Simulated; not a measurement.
# ScCuO2: a single point and what it writes

Aim: for ScCuO2, a database entry, slightly rescaled, find whether it is a metal or has a gap, how the charge is shared and how far the cell is from equilibrium. The atoms and the cell stay fixed.

Program: an electronic-structure code. Level of theory: DFT, r2SCAN, with U_eff = 3.95 eV on Cu d, no spin polarisation, plane waves, PAW. These are calculated values, not measurements.

## 1. Geometry

The structure is hexagonal, space group P6_3/mmc (No. 194). Conventional cell: a = 3.195 Å, b = 3.195 Å, c = 11.334 Å, α = 90.00°, β = 90.00°, γ = 120.00°. Around Cu (site symmetry -6m2) lie 2 O at 1.82 Å. Sc (site symmetry -3m) has 6 O at 2.10 Å as nearest neighbours. O (site symmetry 3m) is surrounded by 1 Cu at 1.82 Å and 3 Sc at 2.10 Å.

Coordinates:

```
Cu Sc O
1.0
     3.19502    0.00000    0.00000
    -1.59751    2.76697    0.00000
     0.00000    0.00000   11.33352
Cu Sc O
2 2 4
Direct
  0.33330 0.66670 0.25000
  0.66660 0.33330 0.75000
  0.00000 0.00000 0.00000
  0.00000 0.00000 0.50000
  0.33330 0.66670 0.08941
  0.66660 0.33330 0.58941
  0.33330 0.66670 0.41059
  0.66670 0.33340 0.91059
```

Its first density is an earlier solution for the same cell, read from a checkpoint.

## 2. The run

Input file input.yaml:

```yaml
crystal:
  lattice:
    - [3.19502033, 0.0, 0.0]
    - [-1.59751016, 2.76697125, 0.0]
    - [0.0, 0.0, 11.33351582]
  atoms:
    - { symbol: Cu, position: [0.3333, 0.6667, 0.25] }
    - { symbol: Cu, position: [0.6666, 0.3333, 0.75] }
    - { symbol: Sc, position: [0.0, 0.0, 0.0] }
    - { symbol: Sc, position: [0.0, 0.0, 0.5] }
    - { symbol: O, position: [0.3333, 0.6667, 0.08941] }
    - { symbol: O, position: [0.6666, 0.3333, 0.58941] }
    - { symbol: O, position: [0.3333, 0.6667, 0.41059] }
    - { symbol: O, position: [0.6667, 0.3334, 0.91059] }
  symmetry: { tolerance: 0.0003 }
kpoints:
  mp_grid: { grid: [9, 9, 3], shift: [0, 0, 0] }
  band_path:
    path:
      - [0.0, 0.0, 0.0]
      - [0.49999983, 2.2e-07, 0.0]
      - [0.33333322, 0.33333367, 0.0]
      - [0.0, 0.0, 0.0]
      - [0.0, 0.0, 0.5]
      - [0.49999983, 2.2e-07, 0.5]
      - [0.33333322, 0.33333367, 0.5]
      - [0.0, 0.0, 0.5]
    npoints: 7
magnetization:
  spin_polarized: false
scf:
  occupations: { method: fermi_dirac }
  lower_state_search: "off"
  max_iter: 200
hamiltonian:
  pseudopotentials: { kind: paw }
  xc: r2scan
  hubbard:
    projectors: all-electron-ortho-atomic
    sites: [{ species: Cu, l: d, u_eff: 3.95 }]
basis:
  ecutwfc: 500
  fft_grid_basis: typed
output:
  forces: true
  stress: true
  eigenvalues: true
  bader: true
  populations: true
  elf: true
  write_potential: true
  volumetric_format: npy
  dos:
    e_range: [-12, 8]
    de: 0.05
    projected: { site_lists: { Cu: [Cu], O: [O], Sc: [Sc] } }
checkpoint:
  read: saved_state
```

**Question.** What will these runs give? Wanted: largest force; pressure; gap; least direct gap; Bader charges.

The runs gave:

```
           quantity                          value
      largest force                0.183 eV/Å on O
           pressure                        3.2 GPa
gap (mesh and path)              3.24 eV, indirect
   least direct gap                        3.28 eV
      Bader charges  Cu +0.57, Sc +2.09, O -1.33 e
```

It is gapped: 3.24 eV, with the least direct gap at 3.28 eV. At 3.2 GPa the cell is compressed and would expand, and unequal principal stresses would change its shape. O feels the largest force, 0.18 eV/Å, so the positions are not relaxed. Sc loses most charge (+2.09 e on average) and O gains most (-1.33 e).

Time and hardware: the run behind this (8 atoms in its input) took 63 s of wall time on one thread (processor not recorded). The program was a development build.
